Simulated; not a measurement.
# Zone-centre phonons of ScAg: input and output

Method: DFT PBE, scalar-relativistic, plane waves, PAW.

It can be run as:
```bash
dft run input.yaml --threads 1 --pin off --backend cpu --events-out ev --progress --plain --runs-dir out  # memory cap (--max-ram) not shown
```

Input (bare energies are in eV):
```yaml
crystal:
  lattice:
    - [3.4403195389, 0.0, 0.0]
    - [0.0, 3.4403195389, 0.0]
    - [0.0, 0.0, 3.4403195389]
  atoms:
    - { symbol: Sc, position: [0.5, 0.5, 0.5] }
    - { symbol: Ag, position: [0.0, 0.0, 0.0] }
basis:
  ecutwfc: 420
kpoints:
  mp_grid: { grid: [12, 12, 12] }
hamiltonian:
  xc: pbe
scf:
  occupations: { method: fermi_dirac, width: 0.15 }
output:
  eigenvalues: true
phonons:
  method: dfpt
  eigenvectors: true
```

The end of the output:
```
--- Phonons (Γ-DFPT): 2 representative perturbations + reference, on 196 of 1728 k-points (Σ response iterations 7) ---
  k mesh reduced under 8 symmetry operations, with k and −k counted as one. Each operation leaves every solved perturbation unchanged. A smaller set is not used because it would not reduce the number of displacements ...
  ASR residual: 3.822e-3 → 0.000e0 eV/Å²; symmetrization residual: 4.394e-6 eV/Å²
  ASR residual per site (eV/Å²): 3.82e-3 1.76e-4
  Γ frequencies (cm⁻¹): 0.00 0.00 0.00 158.90 158.90 158.90
  non-analytic LO–TO correction: not included (Born effective charges unavailable; polar crystals: no LO–TO splitting at Γ)
```

In a metal, frequencies and elastic constants depend on the k mesh and the smearing, soft modes and shear constants most.

Cost: the PBE phonon run behind this needed 36 s on one thread (processor not recorded). The program was a development build.
